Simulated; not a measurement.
# YSi2Pd2: a short molecular-dynamics run

A trajectory of YSi2Pd2, a database structure with 5 atoms that was not relaxed first: 20 steps of 3 fs under a Langevin thermostat and barostat at 900 K and 1 GPa.

The COD entry's cell or inner coordinates are ideal or old and differ from later refinements, so a difference from it is no clean test against experiment.

Method: DFT PBE, plane waves, norm-conserving pseudopotentials, scalar-relativistic, no spin polarisation.

## Step 1: The starting structure

The cell holds 5 atoms (Pd2Si2Y): a = 4.116 Å, b = 4.116 Å, c = 5.708 Å, α = 68.87°, β = 68.87°, γ = 90.00°.

Coordinates:

```
Y Pd Si
1.0
     0.00000    4.11610    0.00000
     4.11610    0.00000    0.00000
     2.05805    2.05805   -4.91038
Y Pd Si
1 2 2
Cartesian
  0.0000 0.0000 0.0000
  2.0580 4.1161 -2.4552
  4.1161 2.0580 -2.4552
  2.0580 2.0580 -1.2276
  4.1161 4.1161 -3.6828
```

## Step 2: Dynamics

The input, input.yaml:

```yaml
crystal:
  lattice:
    - [0.0, 4.116099, -2.1e-07]
    - [4.116099, 0.0, -2.1e-07]
    - [2.05804925, 2.05804925, -4.91038121]
  atoms:
    - { symbol: "Y", position: [0.0, 0.0, 0.0] }
    - { symbol: Pd, position: [0.75, 0.25, 0.5] }
    - { symbol: Pd, position: [0.25, 0.75, 0.5] }
    - { symbol: Si, position: [0.375, 0.375, 0.25] }
    - { symbol: Si, position: [0.625, 0.625, 0.75] }
kpoints:
  mp_grid: { grid: [4, 4, 3] }
magnetization:
  spin_polarized: false
scf:
  occupations: { method: fermi_dirac, width: 0.1 }
hamiltonian:
  pseudopotentials: { kind: nc }
  xc: pbe
basis:
  ecutwfc: 420
md:
  timestep: 3.0
  n_steps: 20
  ensemble: npt_langevin
  temperature: 900.0
  initial_velocities: maxwell_boltzmann
  seed: 217955
  pressure: 1.0
accuracy: low
```

Command:

```sh
$ dft run input.yaml --threads 2 --pin off --max-ram 2560MiB --backend cpu --events-out ev --progress --plain --runs-dir out
```

Output:

```text
Warning: md: disabling space-group detection — thermal motion breaks the input geometry's symmetry, so no spatial operation reduces the k-mesh or symmetrises the density; time reversal is kept, so that k and −k are solved as one point where they differ and the mesh holds both, and exact exchange and, on two spinor components, a DFT+U term hold to it where the run has them: on two components no moment then forms, and a state that bears one, which a typed moment (crystal.atoms[].spin; refused beside efield: under a hybrid functional) reaches, can lie lower, under hf by electronvolts; crystal.symmetry.detect: false (a key that needs symmetry detection or time reversal refuses this as the deck is read) with time_reversal: false beside it drops time reversal too
Warning: basis.ecutwfc = 420 eV is below the records' recommended 1115.666836 eV, and the density's cutoff is lower with it unless basis.ecutrho_ratio is high enough to keep the records' density cutoff: compare with a run at a higher cutoff
settings of this run that can trade accuracy for cost: basis.ecutrho_ratio < 4; accuracy: low. Do not mix this run's numbers with those of runs without the same settings; the input reference describes each key
Warning: RAYON_NUM_THREADS=2 ignored (pool sized by the plan → 2); use --threads N
Engine: dft, aarch64-unknown-linux-gnu
Pseudopotentials: kind: nc
Pseudopotential: Y, nc, valence charge 11, recommended cutoff 979.609905 eV (normal), Y.nc.paw
Pseudopotential: Pd, nc, valence charge 18, recommended cutoff 1115.666836 eV (normal), Pd.nc.paw
Pseudopotential: Si, nc, valence charge 4, recommended cutoff 489.804952 eV (normal), Si.nc.paw
Functional definition: PBE
  parameter kappa = 0.804
  parameter beta = 0.06672455060314922
  exchange = pbe_x(kappa = kappa, mu = beta*pi^2/3)
  correlation = pbe_c(beta = beta)
Crystal: 5 atoms, lattice volume = 83.193 Å³
Basis set: ecut = 420 eV (smoothed over ±3.0 %; plane waves to 437.0 eV, density to 1310.9 eV), 1685 PW (Γ), exchange–correlation on 60×60×72 points (8 copies of the dense FFT grid, shifted against one another)
Bands: 33, of which v1, the nominal top of the filled ones, is band 28 counted from 1 (27 counted from 0)
Symmetry: 1 space group operations
k-points: 26 of 48 (time reversal used)
Non-local potential: Y, projectors of the file, l = 0: 2, l = 1: 2, l = 2: 2
Non-local potential: Pd, projectors of the file, l = 0: 2, l = 1: 2, l = 2: 2, l = 3: 1
Non-local potential: Si, projectors of the file, l = 0: 2, l = 1: 2, l = 2: 2
Initial density: superposition of atomic densities (chi_scale 0.1, normalization cell, long waves kept (reshape's long-wave potential 0.00 eV rms))
Initial wavefunctions: pseudopotential atomic-orbital guess
Functional: x = pbe(κ = 0.804, μ = 0.2195149727645171), c = pbe(β = 0.06672455060314922)
SCF iter   1: F=—  HF=-8714.067692 eV  |F-HF|=—  |Δ(HF+E_count)|=         —  Δρ=4.99e-1  dr2=4.01e2  ethr=3.10e-3  ⟨swp⟩=6.3  Hψ=3945  notcnv=0
preconditioner: auto → Kerker (q_TF=auto, 2.546 Å⁻¹)  [metal: Δε(μ)=0.014 eV  Ē_g=5.822 eV  σ=0.100 eV  W_gap=0.04  n_scr=30 (ndim 8)  ℏωp=22.7 eV  f_vac=0.000  D(μ)=5.80/eV (n_scr^D=76)]
SCF iter   2: F=—  HF=-8679.345048 eV  |F-HF|=—  |Δ(HF+E_count)|=    3.47e1  Δρ=1.60e-1  dr2=2.02e1  ethr=3.10e-3  ⟨swp⟩=6.0  Hψ=3071  notcnv=0
SCF iter   3: F=—  HF=-8675.287926 eV  |F-HF|=—  |Δ(HF+E_count)|=    4.06e0  Δρ=6.42e-2  dr2=2.83e0  ethr=3.10e-3  ⟨swp⟩=4.2  Hψ=2130  notcnv=0  defer=1
SCF iter   4: F=—  HF=-8674.699463 eV  |F-HF|=—  |Δ(HF+E_count)|=   5.88e-1  Δρ=1.28e-2  dr2=1.69e-1  ethr=3.10e-3  ⟨swp⟩=3.8  Hψ=1765  notcnv=0  defer=1
SCF iter   5: F=—  HF=-8674.651703 eV  |F-HF|=—  |Δ(HF+E_count)|=   4.78e-2  Δρ=2.40e-3  dr2=5.56e-3  ethr=3.07e-4  ⟨swp⟩=3.5  Hψ=1616  notcnv=0  defer=1
SCF iter   6: F=—  HF=-8674.650887 eV  |F-HF|=—  |Δ(HF+E_count)|=   8.16e-4  Δρ=1.42e-3  dr2=3.47e-3  ethr=1.01e-5  ⟨swp⟩=2.0  Hψ=1522  notcnv=0  defer=1
SCF iter   7: F=—  HF=-8674.650410 eV  |F-HF|=—  |Δ(HF+E_count)|=   4.77e-4  Δρ=5.28e-4  dr2=6.88e-4  ethr=6.30e-6  ⟨swp⟩=1.2  Hψ=891  notcnv=0  defer=1
SCF iter   8: F=—  HF=-8674.650327 eV  |F-HF|=—  |Δ(HF+E_count)|=   8.32e-5  Δρ=3.32e-4  dr2=2.58e-4  ethr=1.25e-6  ⟨swp⟩=1.7  Hψ=974  notcnv=0  defer=1
SCF iter   9: F=—  HF=-8674.650288 eV  |F-HF|=—  |Δ(HF+E_count)|=   3.87e-5  Δρ=1.70e-4  dr2=6.04e-5  ethr=4.69e-7  ⟨swp⟩=1.9  Hψ=968  notcnv=0  defer=1
SCF iter  10: F=—  HF=-8674.649591 eV  |F-HF|=—  |Δ(HF+E_count)|=   6.97e-4  Δρ=4.68e-5  dr2=1.85e-6  ethr=1.10e-7  ⟨swp⟩=2.2  Hψ=1365  notcnv=0  defer=1
SCF iter  11: F=—  HF=-8674.649589 eV  |F-HF|=—  |Δ(HF+E_count)|=   2.02e-6  Δρ=1.31e-5  dr2=9.76e-8  ethr=3.37e-9  ⟨swp⟩=2.2  Hψ=1504  notcnv=0  defer=1
SCF iter  12: F=—  HF=-8674.649589 eV  |F-HF|=—  |Δ(HF+E_count)|=   1.61e-8  Δρ=3.15e-6  dr2=8.31e-9  ethr=1.77e-10  ⟨swp⟩=2.0  Hψ=1544  notcnv=0  defer=1
SCF iter  13: F=-8674.649589 eV  HF=-8674.649589 eV  |F-HF|=9.82e-11  |Δ(HF+E_count)|=  6.53e-10  Δρ=6.09e-7  dr2=3.28e-10  ethr=9.09e-12  ⟨swp⟩=5.5  Hψ=3543  notcnv=0
SCF 1 converged in 13 iterations: F = -8674.649589 eV  dr2 = 3.28e-10
md step     0: t =     0.00 fs  T =   720.0 K  F+E_penalty+E_count = -8674.64958896 eV  E_kin = 0.465336 eV  conserved = -8674.00789080 eV  P_inst = 6.2655 GPa  V = 83.1930 Å³  selection 1  (13 SCF iters)
Crystal: 5 atoms, lattice volume = 83.215 Å³
Initial density: handed on by an earlier stage of this run
Initial wavefunctions: those handed on with the density
iter 1 solved again at ethr=1.95e-5 eV; its pass at ethr=3.10e-3 eV (dr2=1.07e-2 eV) is discarded
SCF iter   1: F=—  HF=-8674.658930 eV  |F-HF|=—  |Δ(HF+E_count)|=         —  Δρ=7.73e-3  dr2=1.02e-2  ethr=1.95e-5  ⟨swp⟩=2.1  Hψ=5324  notcnv=0
preconditioner: auto → Kerker (q_TF=auto, 2.546 Å⁻¹)  [metal: Δε(μ)=0.176 eV  Ē_g=10.048 eV  σ=0.100 eV  W_gap=0.35  n_scr=30 (ndim 8)  ℏωp=24.8 eV  f_vac=0.000  D(μ)=2.76/eV (n_scr^D=14)]
SCF iter   2: F=—  HF=-8674.659495 eV  |F-HF|=—  |Δ(HF+E_count)|=   5.65e-4  Δρ=3.88e-3  dr2=2.89e-3  ethr=1.86e-5  ⟨swp⟩=2.0  Hψ=1522  notcnv=0
SCF iter   3: F=—  HF=-8674.659811 eV  |F-HF|=—  |Δ(HF+E_count)|=   3.16e-4  Δρ=2.85e-4  dr2=1.19e-4  ethr=5.25e-6  ⟨swp⟩=2.2  Hψ=1466  notcnv=0
SCF iter   4: F=—  HF=-8674.659780 eV  |F-HF|=—  |Δ(HF+E_count)|=   3.09e-5  Δρ=1.73e-4  dr2=2.98e-5  ethr=2.16e-7  ⟨swp⟩=2.0  Hψ=1482  notcnv=0
SCF iter   5: F=—  HF=-8674.659088 eV  |F-HF|=—  |Δ(HF+E_count)|=   6.92e-4  Δρ=6.77e-5  dr2=3.03e-6  ethr=5.42e-8  ⟨swp⟩=2.0  Hψ=1232  notcnv=0
SCF iter   6: F=—  HF=-8674.659090 eV  |F-HF|=—  |Δ(HF+E_count)|=   2.06e-6  Δρ=2.63e-5  dr2=6.30e-7  ethr=5.51e-9  ⟨swp⟩=2.3  Hψ=1496  notcnv=0
SCF iter   7: F=—  HF=-8674.659090 eV  |F-HF|=—  |Δ(HF+E_count)|=   9.53e-8  Δρ=6.84e-6  dr2=3.74e-8  ethr=1.15e-9  ⟨swp⟩=2.0  Hψ=1381  notcnv=0
SCF iter   8: F=-8674.659090 eV  HF=-8674.659090 eV  |F-HF|=2.00e-10  |Δ(HF+E_count)|=  8.17e-10  Δρ=1.81e-6  dr2=2.67e-9  ethr=9.09e-12  ⟨swp⟩=6.5  Hψ=3862  notcnv=0
SCF 2 converged in 8 iterations: F = -8674.659090 eV  dr2 = 2.67e-9
md step     1: t =     3.00 fs  T =   711.3 K  F+E_penalty+E_count = -8674.65909021 eV  E_kin = 0.459729 eV  conserved = -8674.00793682 eV  P_inst = 6.0342 GPa  V = 83.2147 Å³  selection 1  (8 SCF iters)
Crystal: 5 atoms, lattice volume = 83.275 Å³
iter 1 solved again at ethr=2.16e-5 eV; its pass at ethr=3.10e-3 eV (dr2=1.19e-2 eV) is discarded
SCF iter   1: F=—  HF=-8674.661501 eV  |F-HF|=—  |Δ(HF+E_count)|=         —  Δρ=7.50e-3  dr2=9.72e-3  ethr=2.16e-5  ⟨swp⟩=2.2  Hψ=5193  notcnv=0
```

## Step 3: The log goes on

The log, continued:

```text
preconditioner: auto → Kerker (q_TF=auto, 2.546 Å⁻¹)  [metal: Δε(μ)=0.000 eV  Ē_g=10.024 eV  σ=0.100 eV  W_gap=0.00  n_scr=30 (ndim 8)  ℏωp=24.8 eV  f_vac=0.000  D(μ)=2.67/eV (n_scr^D=14)]
SCF iter   2: F=—  HF=-8674.662100 eV  |F-HF|=—  |Δ(HF+E_count)|=   5.99e-4  Δρ=3.76e-3  dr2=2.67e-3  ethr=1.77e-5  ⟨swp⟩=2.1  Hψ=1525  notcnv=0
SCF iter   3: F=—  HF=-8674.662475 eV  |F-HF|=—  |Δ(HF+E_count)|=   3.75e-4  Δρ=2.89e-4  dr2=1.02e-4  ethr=4.85e-6  ⟨swp⟩=2.0  Hψ=1503  notcnv=0
SCF iter   4: F=—  HF=-8674.662460 eV  |F-HF|=—  |Δ(HF+E_count)|=   1.46e-5  Δρ=2.03e-4  dr2=4.48e-5  ethr=1.85e-7  ⟨swp⟩=2.1  Hψ=1538  notcnv=0
SCF iter   5: F=—  HF=-8674.661822 eV  |F-HF|=—  |Δ(HF+E_count)|=   6.38e-4  Δρ=6.44e-5  dr2=2.31e-6  ethr=8.14e-8  ⟨swp⟩=2.1  Hψ=1318  notcnv=0
SCF iter   6: F=—  HF=-8674.661823 eV  |F-HF|=—  |Δ(HF+E_count)|=   8.85e-7  Δρ=1.63e-5  dr2=2.25e-7  ethr=4.19e-9  ⟨swp⟩=2.0  Hψ=1575  notcnv=0
SCF iter   7: F=—  HF=-8674.661823 eV  |F-HF|=—  |Δ(HF+E_count)|=   1.27e-8  Δρ=9.64e-6  dr2=8.35e-8  ethr=4.09e-10  ⟨swp⟩=2.3  Hψ=1482  notcnv=0
SCF iter   8: F=-8674.661823 eV  HF=-8674.661823 eV  |F-HF|=3.02e-10  |Δ(HF+E_count)|=   1.40e-8  Δρ=2.38e-6  dr2=2.83e-9  ethr=9.09e-12  ⟨swp⟩=4.7  Hψ=4348  notcnv=0
SCF 3 converged in 8 iterations: F = -8674.661823 eV  dr2 = 2.83e-9
md step     2: t =     6.00 fs  T =   535.8 K  F+E_penalty+E_count = -8674.66182323 eV  E_kin = 0.346260 eV  conserved = -8674.00511928 eV  P_inst = 5.5065 GPa  V = 83.2749 Å³  selection 1  (8 SCF iters)
[... from here on, the SCF cycles and remarks between the steps are left out ...]
md step     3: t =     9.00 fs  T =   653.8 K  F+E_penalty+E_count = -8674.65929661 eV  E_kin = 0.422519 eV  conserved = -8674.00600585 eV  P_inst = 5.2372 GPa  V = 83.3443 Å³  selection 1  (8 SCF iters)
md step     4: t =    12.00 fs  T =   745.4 K  F+E_penalty+E_count = -8674.63782739 eV  E_kin = 0.481726 eV  conserved = -8674.00640485 eV  P_inst = 5.0261 GPa  V = 83.4350 Å³  selection 1  (9 SCF iters)
md step     5: t =    15.00 fs  T =   672.1 K  F+E_penalty+E_count = -8674.60020159 eV  E_kin = 0.434389 eV  conserved = -8674.00721373 eV  P_inst = 4.5375 GPa  V = 83.5640 Å³  selection 1  (8 SCF iters)
md step     6: t =    18.00 fs  T =   670.3 K  F+E_penalty+E_count = -8674.55489858 eV  E_kin = 0.433193 eV  conserved = -8674.00678993 eV  P_inst = 4.1125 GPa  V = 83.7305 Å³  selection 1  (8 SCF iters)
md step     7: t =    21.00 fs  T =   607.5 K  F+E_penalty+E_count = -8674.50226217 eV  E_kin = 0.392625 eV  conserved = -8674.00667702 eV  P_inst = 3.6867 GPa  V = 83.9573 Å³  selection 1  (8 SCF iters)
md step     8: t =    24.00 fs  T =   541.1 K  F+E_penalty+E_count = -8674.44064298 eV  E_kin = 0.349719 eV  conserved = -8674.00680102 eV  P_inst = 3.1849 GPa  V = 84.1977 Å³  selection 1  (8 SCF iters)
md step     9: t =    27.00 fs  T =   421.7 K  F+E_penalty+E_count = -8674.38106394 eV  E_kin = 0.272533 eV  conserved = -8674.00556306 eV  P_inst = 2.6368 GPa  V = 84.4298 Å³  selection 1  (8 SCF iters)
md step    10: t =    30.00 fs  T =   440.7 K  F+E_penalty+E_count = -8674.34102491 eV  E_kin = 0.284838 eV  conserved = -8674.00482147 eV  P_inst = 2.1515 GPa  V = 84.6672 Å³  selection 1  (8 SCF iters)
md step    11: t =    33.00 fs  T =   418.7 K  F+E_penalty+E_count = -8674.33463314 eV  E_kin = 0.270598 eV  conserved = -8674.00441366 eV  P_inst = 1.6844 GPa  V = 84.8960 Å³  selection 1  (8 SCF iters)
md step    12: t =    36.00 fs  T =   607.8 K  F+E_penalty+E_count = -8674.36300796 eV  E_kin = 0.392837 eV  conserved = -8674.00516845 eV  P_inst = 1.2655 GPa  V = 85.1250 Å³  selection 1  (8 SCF iters)
md step    13: t =    39.00 fs  T =   643.9 K  F+E_penalty+E_count = -8674.41530671 eV  E_kin = 0.416183 eV  conserved = -8674.00660315 eV  P_inst = 0.5784 GPa  V = 85.3828 Å³  selection 1  (8 SCF iters)
md step    14: t =    42.00 fs  T =   692.4 K  F+E_penalty+E_count = -8674.47426701 eV  E_kin = 0.447510 eV  conserved = -8674.00635262 eV  P_inst = -0.1620 GPa  V = 85.6770 Å³  selection 1  (8 SCF iters)
md step    15: t =    45.00 fs  T =   922.8 K  F+E_penalty+E_count = -8674.52755125 eV  E_kin = 0.596423 eV  conserved = -8674.00810620 eV  P_inst = -0.6137 GPa  V = 85.9801 Å³  selection 2  (10 SCF iters)
md step    16: t =    48.00 fs  T =   959.0 K  F+E_penalty+E_count = -8674.55868710 eV  E_kin = 0.619831 eV  conserved = -8674.00782200 eV  P_inst = -1.0297 GPa  V = 86.2451 Å³  selection 2  (9 SCF iters)
md step    17: t =    51.00 fs  T =   990.3 K  F+E_penalty+E_count = -8674.56093285 eV  E_kin = 0.640035 eV  conserved = -8674.00856113 eV  P_inst = -1.1244 GPa  V = 86.4488 Å³  selection 2  (8 SCF iters)
md step    18: t =    54.00 fs  T =  1027.1 K  F+E_penalty+E_count = -8674.53440013 eV  E_kin = 0.663814 eV  conserved = -8674.00840352 eV  P_inst = -0.9653 GPa  V = 86.6363 Å³  selection 2  (7 SCF iters)
md step    19: t =    57.00 fs  T =   909.9 K  F+E_penalty+E_count = -8674.48283029 eV  E_kin = 0.588086 eV  conserved = -8674.00723383 eV  P_inst = -0.9410 GPa  V = 86.8276 Å³  selection 2  (8 SCF iters)
Crystal: 5 atoms, lattice volume = 87.022 Å³
Basis set: ecut = 420 eV (smoothed over ±3.0 %; plane waves to 437.0 eV, density to 1310.9 eV), 1793 PW (Γ), exchange–correlation on 60×60×80 points (8 copies of the dense FFT grid, shifted against one another)
iter 1 solved again at ethr=5.86e-5 eV; its pass at ethr=3.10e-3 eV (dr2=3.22e-2 eV) is discarded
SCF iter   1: F=—  HF=-8674.425064 eV  |F-HF|=—  |Δ(HF+E_count)|=         —  Δρ=1.04e-2  dr2=2.42e-2  ethr=5.86e-5  ⟨swp⟩=2.1  Hψ=5113  notcnv=0
preconditioner: auto → Kerker (q_TF=auto, 2.527 Å⁻¹)  [metal: Δε(μ)=0.069 eV  Ē_g=9.781 eV  σ=0.100 eV  W_gap=0.17  n_scr=32 (ndim 8)  ℏωp=24.2 eV  f_vac=0.000  D(μ)=2.89/eV (n_scr^D=22)]
SCF iter   2: F=—  HF=-8674.424735 eV  |F-HF|=—  |Δ(HF+E_count)|=   3.29e-4  Δρ=5.15e-3  dr2=5.48e-3  ethr=4.39e-5  ⟨swp⟩=2.5  Hψ=1496  notcnv=0
SCF iter   3: F=—  HF=-8674.425385 eV  |F-HF|=—  |Δ(HF+E_count)|=   6.50e-4  Δρ=6.91e-4  dr2=5.01e-4  ethr=9.96e-6  ⟨swp⟩=2.0  Hψ=1469  notcnv=0
SCF iter   4: F=—  HF=-8674.425324 eV  |F-HF|=—  |Δ(HF+E_count)|=   6.04e-5  Δρ=2.26e-4  dr2=5.08e-5  ethr=9.11e-7  ⟨swp⟩=2.4  Hψ=1483  notcnv=0
SCF iter   5: F=—  HF=-8674.423834 eV  |F-HF|=—  |Δ(HF+E_count)|=   1.49e-3  Δρ=6.04e-5  dr2=3.14e-6  ethr=9.24e-8  ⟨swp⟩=2.0  Hψ=1416  notcnv=0
SCF iter   6: F=—  HF=-8674.423836 eV  |F-HF|=—  |Δ(HF+E_count)|=   2.41e-6  Δρ=2.59e-5  dr2=7.08e-7  ethr=5.72e-9  ⟨swp⟩=2.2  Hψ=1454  notcnv=0
SCF iter   7: F=—  HF=-8674.423836 eV  |F-HF|=—  |Δ(HF+E_count)|=   7.38e-8  Δρ=1.48e-5  dr2=2.19e-7  ethr=1.29e-9  ⟨swp⟩=2.1  Hψ=1477  notcnv=0
SCF iter   8: F=—  HF=-8674.423836 eV  |F-HF|=—  |Δ(HF+E_count)|=   3.18e-8  Δρ=3.77e-6  dr2=1.61e-8  ethr=3.98e-10  ⟨swp⟩=2.2  Hψ=1311  notcnv=0
SCF iter   9: F=-8674.423836 eV  HF=-8674.423836 eV  |F-HF|=2.86e-10  |Δ(HF+E_count)|=   2.14e-9  Δρ=7.75e-7  dr2=7.11e-10  ethr=9.09e-12  ⟨swp⟩=6.1  Hψ=3705  notcnv=0
SCF 21 converged in 9 iterations: F = -8674.423836 eV  dr2 = 7.11e-10
md step    20: t =    60.00 fs  T =   720.3 K  F+E_penalty+E_count = -8674.42383600 eV  E_kin = 0.465527 eV  conserved = -8674.00662942 eV  P_inst = -0.9437 GPa  V = 87.0219 Å³  selection 2  (9 SCF iters)
Basis set: ecut = 420 eV, 1669 PW (Γ), exchange–correlation on 60×60×72 points (8 copies of the dense FFT grid, shifted against one another)
Initial wavefunctions: pseudopotential atomic-orbital guess (no wavefunctions were taken with the density)
iter 1 solved again at ethr=5.99e-8 eV; its pass at ethr=3.10e-3 eV (dr2=3.29e-5 eV) is discarded
SCF iter   1: F=—  HF=-8674.413140 eV  |F-HF|=—  |Δ(HF+E_count)|=         —  Δρ=2.26e-4  dr2=1.03e-5  ethr=5.99e-8  ⟨swp⟩=6.1  Hψ=7424  notcnv=0
preconditioner: auto → Kerker (q_TF=auto, 2.527 Å⁻¹)  [metal: Δε(μ)=0.069 eV  Ē_g=9.771 eV  σ=0.100 eV  W_gap=0.17  n_scr=32 (ndim 8)  ℏωp=24.2 eV  f_vac=0.000  D(μ)=2.85/eV (n_scr^D=22)]
SCF iter   2: F=—  HF=-8674.412323 eV  |F-HF|=—  |Δ(HF+E_count)|=   8.18e-4  Δρ=1.15e-4  dr2=2.46e-6  ethr=1.87e-8  ⟨swp⟩=2.0  Hψ=1490  notcnv=0
SCF iter   3: F=—  HF=-8674.412330 eV  |F-HF|=—  |Δ(HF+E_count)|=   7.41e-6  Δρ=2.78e-5  dr2=5.75e-7  ethr=4.48e-9  ⟨swp⟩=2.1  Hψ=1260  notcnv=0
SCF iter   4: F=—  HF=-8674.412330 eV  |F-HF|=—  |Δ(HF+E_count)|=   6.72e-9  Δρ=7.33e-6  dr2=2.78e-8  ethr=1.05e-9  ⟨swp⟩=2.0  Hψ=1407  notcnv=0
SCF iter   5: F=-8674.412330 eV  HF=-8674.412330 eV  |F-HF|=1.83e-9  |Δ(HF+E_count)|=   5.22e-9  Δρ=1.93e-6  dr2=3.96e-9  ethr=9.09e-12  ⟨swp⟩=6.1  Hψ=3922  notcnv=0
SCF 22 converged in 5 iterations: F = -8674.412330 eV  dr2 = 3.96e-9
SCF converged after 5 iterations
Free energy (F): -8674.412330 eV
Harris-Foulkes:  -8674.412330 eV  (|F-HF|=1.83e-9)
Internal energy: -8674.317379 eV  (E = F + TS)
E sigma→0 (E₀):  -8674.364855 eV
Entropy (-TS):   -0.094951 eV (-18.990 meV/atom)
Fermi energy:    14.216023 eV
--- Per-component energies (eV) ---
  E_band       = -562.300700
  E_kinetic    = 2772.091267
  E_local      = -7331.121287  (includes V_loc(G=0)·N_el)
  E_nonlocal   = 353.129897
  E_hartree    = 2434.117010
  E_xc         = -1445.379650
  E_vxc        = -1224.632475  (∫ρ·V_xc dr)
  E_ewald      = -5457.154615
  E_smearing   = -0.094951  (= −TS)
  E_closure    = -0.000000  (closes the sum)
  Σ components = -8674.412330   (vs F -8674.412330, Δ=0.00e0)
--- Forces (eV/Å), atoms counted from 1 ---
  atom   1  Y     -0.02254744     0.82430395    -0.86146731
  atom   2  Pd     0.56266980    -0.91759716     1.28964903
  atom   3  Pd     0.16388047     0.31008798     0.60282469
  atom   4  Si     0.27345591     0.12486473     0.41909460
  atom   5  Si    -0.97746686    -0.34161954    -1.45006138
  max |Σ_I F_I| component: 3.99e-5 eV/Å
--- Stress (GPa, compression-positive) ---
        0.535609       0.311356       1.732427
        0.311356      -1.482153       0.474138
        1.732427       0.474138      -3.173735
  P = ⅓ Tr σ = -1.3734 GPa (-13.734 kbar)
--- MD trajectory: 20 steps, t = 0.0 → 60.0 fs ---
  final state: T = 720.3 K   F+E_penalty+E_count = -8674.42383600 eV   E_kin = 0.465527 eV
  conserved energy: peak-to-peak 3.523e-3 eV (7.046e-4 eV/atom) at the most on one of 2 selections of grids, which stood over 42.0 fs
  cell: V = 87.0219 Å³ at the end; means of 21 rows, the approach among them: V = 84.8214 Å³, P_inst = 2.1966 GPa
  mean static stress (GPa): xx 1.4978  yy 0.3705  zz 3.0258  yz 0.9443  xz -0.5748  xy 0.1103
  the result is of one more SCF, on plane waves selected at the last cell: its energy does not rank with the rows'
settings of this run that can trade accuracy for cost: basis.ecutrho_ratio < 4; accuracy: low. Do not mix this run's numbers with those of runs without the same settings; the input reference describes each key
```

Run time: 93 s. Hardware: 2 threads of Arm Neoverse V1, shared host; peak memory 0.32 GiB.

(Part 1 of 2 ends here.)
